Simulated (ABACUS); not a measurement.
The system is HgTe.

```xyz
2
Lattice="-3.0456 3.0456 1.5594 3.0456 -3.0456 1.5594 3.0456 3.0456 -1.5594" Properties=species:S:1:pos:R:3 pbc="T T T"
Hg    0.0000    3.0456    0.7797
Te    0.0000    0.0000    0.0000
```

Measurements of this composition are mostly on another form, of space group No. 216.

* Program: ABACUS 3.10.1
* Task: single point
* Functional: PBE
* Potentials or basis: PseudoDojo NC SR 0.4.1 PBE standard
* Cutoff: 1129 eV
* Density cutoff: 4517 eV
* Basis: plane waves
* k mesh: 10 × 10 × 10
* Occupations: fermi-dirac, width 0.05 eV
* Spin: no spin polarisation

On this cell: pressure 0.0 GPa; largest force under 0.003 eV/Å; band gap on the k mesh none (metal or under the smearing width).

The same run follows on a disturbed copy (atoms moved at random, drawn with an rms of 0.05 Å):

```
CELL_PARAMETERS angstrom
-3.04560 3.04560 1.55941
3.04560 -3.04560 1.55941
3.04560 3.04560 -1.55941
ATOMIC_POSITIONS crystal
Hg 0.75864 0.25433 0.50430
Te 0.99505 0.99696 0.99825
```

Task: What does the disturbed cell give?

Result: The energy (extrapolated to zero smearing) moves by +0.5 meV/atom; pressure 0.0 GPa; largest force 0.051 eV/Å; band gap on the k mesh none (metal or under the smearing width).

Forces on the atoms (eV/Å):
```
Hg   0.001 -0.051 -0.003
Te  -0.001  0.051  0.003
```

Stress tensor (GPa, compression positive):
```
-1.58  0.00  0.00
 0.00 -1.48 -0.02
 0.00 -0.02  3.01
```

Run times: of two timed runs behind this (PBE single point; inputs of 2 atoms), the shorter needed 35 s of wall time and the longer 3 min, on 4 MPI ranks of AMD EPYC 9R45 (Zen 5). Launch command: `OMP_NUM_THREADS=1 mpirun -np 4 abacus > log`. The hosts were shared, so the times are rough.
